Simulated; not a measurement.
How much do the gradients of LiBH₄ depend on the method?

Cell: a Materials Project structure (computed, not necessarily an observed phase).

```cif
data_LiBH4
_symmetry_space_group_name_H-M 'Pnma'
_symmetry_Int_Tables_number 62
_cell_length_a 6.9508
_cell_length_b 4.3380
_cell_length_c 6.6204
_cell_angle_alpha 90.000
_cell_angle_beta 90.000
_cell_angle_gamma 90.000
loop_
_atom_site_label
_atom_site_type_symbol
_atom_site_symmetry_multiplicity
_atom_site_Wyckoff_symbol
_atom_site_fract_x
_atom_site_fract_y
_atom_site_fract_z
Li Li 4 c 0.1598 0.2500 0.1091
B B 4 c 0.3035 0.2500 0.4283
H9 H 8 d 0.3010 0.5253 0.9274
H17 H 4 c 0.9082 0.2500 0.9244
H21 H 4 c 0.3998 0.2500 0.2741
```

One atom of each set is listed.

First run. Computed with an electronic-structure code: DFT, PBE, plane waves and PAW, scalar-relativistic, 420 eV cutoff, Γ-centred 4×7×4 k-points, Fermi–Dirac smearing 0.02 eV.

```csv
site,V_zz (10²¹ V/m²),η
Li,0.033,0.51
B,0.15,0.27
H9,1.79,0.15
H17,1.75,0.02
H21,1.70,0.27
```

Second run. The same atoms and settings, except that the functional is r2SCAN and the cutoff is 500 eV.

Task: Given the first result, estimate the second.

Result: 

```csv
site,V_zz,η,change of V_zz
Li,0.034,0.35,0.00
B,0.15,0.31,0.00
H9,1.79,0.16,0.00
H17,1.74,0.03,-0.01
H21,1.69,0.28,-0.01
```

No V_zz moves by more than 0.02. In per cent, |V_zz| changes by -1 to 0 on H (all sites that start above 0.5).

The lattice is static: at room temperature BH₄ may turn and average the couplings of its hydrogen.

Run times: of two timed runs behind this (inputs of 24 atoms), the shorter needed 21 s of wall time and the longer 46 s, on one thread of Intel Xeon Platinum 8259CL (Skylake/Cascade Lake). Launch command: `dft run input.yaml --threads 1 --pin off --max-ram 2560MiB --backend cpu --events-out ev --progress --plain --runs-dir out`. The hosts were shared, so the times are rough. The program was a development build.
